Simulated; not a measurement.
**Charge transition levels of the Na interstitial in ZnO, term by term**

Theory: DFT PBE, scalar-relativistic, plane waves, PAW. Run with 420 eV cutoff, 2×2×2 k-mesh, shifted by half a step, Gaussian smearing of 0.01 eV, collinear spin in charge 0 alone.

Host crystal, relaxed:

```cif
data_structure
_symmetry_space_group_name_H-M 'P 1'
_symmetry_Int_Tables_number 1
_cell_length_a 3.2794
_cell_length_b 3.2794
_cell_length_c 5.2932
_cell_angle_alpha 90.000
_cell_angle_beta 90.000
_cell_angle_gamma 120.000
_cell_volume 49.30
loop_
_atom_site_label
_atom_site_type_symbol
_atom_site_fract_x
_atom_site_fract_y
_atom_site_fract_z
_atom_site_occupancy
Zn1 Zn 0.66667 0.33333 0.50060 1
Zn2 Zn 0.33333 0.66667 0.00060 1
O1 O 0.66667 0.33333 0.87971 1
O2 O 0.33333 0.66667 0.37971 1
```

The Na interstitial was set at (0.000, 0.000, 0.208) of the host cell, in a supercell of 48 sites (592 Å³), relaxed at fixed cell in each charge q. The host's Kohn–Sham gap is 0.74 eV and its static dielectric constant 10.9 (mean). For each charge: the supercell's free energy over the neutral one with q electrons exchanged at the valence band top, F(q) − F(0) + qE_v; the image-charge term; and the term that aligns the potential far from the defect with the host's.

```json
{"q": "+1", "F(q) − F(0) + qE_v (eV)": "-2.150", "image charge (eV)": "0.224", "alignment (eV)": "0.191"}
{"q": "0", "F(q) − F(0) + qE_v (eV)": "0.000", "image charge (eV)": "0.000", "alignment (eV)": "0.000"}
```

Q: Add the terms and find the levels between neighbouring charges, ε(q/q′) = [A(q′) − A(q)]/(q − q′), with and without the two corrections.

A: A(q): -1.736 eV for +1, 0.000 eV for 0.
```csv
level,corrected (eV over E_v),uncorrected (eV)
(+1/0),1.74,2.15
```

As a check, a point charge in a simple cubic cell of this volume has q²αe²/(2εL) = 0.223 q² eV (e² = 14.40 eV Å, α = 2.837, L = 8.39 Å); the shape of the real cell and the anisotropy of ε can change it somewhat. The term grows as q², so it pushes donor levels down and acceptor levels up.

Q: Which of these charges is lowest with the Fermi level at the valence band top, at mid-gap and at the conduction band bottom?

A: The line A(q) + qE_F that lies lowest gives the charge: +1 at E_F = 0.00 eV, +1 at E_F = 0.37 eV, +1 at E_F = 0.74 eV. (+1/0) falls outside this Kohn–Sham gap, so the change of charge isn't reached within it; the real gap is usually wider and may hold a localised level, while a level that comes from a carrier in the host's bands only marks the band edge and moves with it. In charge 0 the cell has partly filled levels, from a carrier spread over the host's bands, a defect level that the small cell broadens into a band, or a degenerate defect level that the symmetric start can't split, so the levels beside it are doubtful. In charge 0 the extra carrier may sit in the host's bands, sampled away from their edge; a term of -0.99 eV would put the level beside it at that edge (it also undoes corrections that don't apply to a spread carrier) and isn't included above. Charges beyond those computed could lie lower near the band edges.

Q: The neutral defect forms at 1.45 eV with atoms taken from and returned to the elements. What are the formation energies at those three Fermi levels, and what share of sites would hold the defect at 1200 K with E_F at mid-gap, if the host still stood at that temperature?

A: E_f = E_f(0) + A(q) + qE_F = -0.29, 0.08, 0.45 eV. With E_f this low the dilute formula fails: the defect would form in large numbers and pin the Fermi level, or these chemical potentials lie outside the host's range of stability. This is the Na-rich limit; a poorer supply of Na, or a competing compound of it, raises E_f. The small cell and the narrow Kohn–Sham gap leave errors of tenths of an eV or more.

Run times: 6 of the runs behind this took 2.2 s to 4.8 min of wall time each (median 31 s), on 1 to 4 threads of Arm Neoverse V1 (where recorded). Of these: PBE single point (48 atoms), 22 s on 4 threads; PBE relaxation (2 runs, 49 atoms), 80 s to 4.8 min each on 4 threads. Launch command of the longest: `dft run input.yaml --threads 4 --pin off --max-ram 6144MiB --backend cpu --events-out ev --progress --plain --runs-dir out`. The times give a sense of scale, and aren't a controlled comparison. Some machines were shared, so the times are rough. The program was a development build.
